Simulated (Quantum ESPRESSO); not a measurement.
GaAs:

```
As Ga
1.0
     3.99359    0.00000    0.00000
    -1.99680    3.45855    0.00000
     0.00000    0.00000    6.58611
As Ga
2 2
Direct
  0.66667 0.33333 0.87402
  0.33333 0.66667 0.37402
  0.66667 0.33333 0.49998
  0.33333 0.66667 0.99998
```

Measurements of this composition are mostly on another form, of space group No. 216.

```yaml
Program: Quantum ESPRESSO 7.5
Task: relaxation of cell and atoms
Functional: PBEsol
Dispersion: D4
Potentials_or_basis: PseudoDojo 0.4.1 SR PBEsol standard
Cutoff: 1143 eV
Density_cutoff: 4572 eV
k_mesh: 7 × 7 × 3
Occupations: fermi-dirac, width 0.05 eV
Spin: no spin polarisation
```

At the start: pressure -1.8 GPa; volume 22.74 Å³/atom.

**Question.** How do energy, volume and symmetry change on relaxing?

**Answer.** Over 16 steps the energy falls by 3.4 meV/atom and the volume is 22.13 Å³/atom (-2.7 %); space group P6_3mc (No. 186, to 0.05 Å).

Step by step:
```csv
step,energy change (eV),largest force (eV/Å),pressure (GPa),volume (Å³)
1,0.0000,0.0086,-1.82,90.97
2,-0.0019,0.0075,-1.69,90.79
3,-0.0052,0.0053,-1.44,90.45
4,-0.0090,0.0026,-1.09,89.98
5,-0.0120,0.0005,-0.64,89.40
6,-0.0135,0.0017,-0.13,88.77
7,-0.0130,0.0006,0.40,88.14
8,-0.0130,0.0006,0.39,88.15
9,-0.0131,0.0004,0.38,88.16
10,-0.0131,0.0004,0.35,88.19
11,-0.0132,0.0002,0.33,88.22
12,-0.0133,0.0000,0.29,88.27
13,-0.0134,0.0001,0.25,88.32
14,-0.0134,0.0003,0.20,88.37
15,-0.0135,0.0003,0.15,88.44
16,-0.0136,0.0005,0.08,88.51
```

Final structure:
```
CELL_PARAMETERS angstrom
3.95726 0.00000 0.00000
-1.97863 3.42709 0.00000
0.00000 0.00000 6.52657
ATOMIC_POSITIONS crystal
As 0.66667 0.33333 0.87387
As 0.33333 0.66667 0.37387
Ga 0.66667 0.33333 0.50013
Ga 0.33333 0.66667 0.00013
```

The PBEsol+D4 cell relaxation behind this (4 atoms in its input) needed 21 min on one thread of Arm Neoverse V1. The host was shared with other jobs.
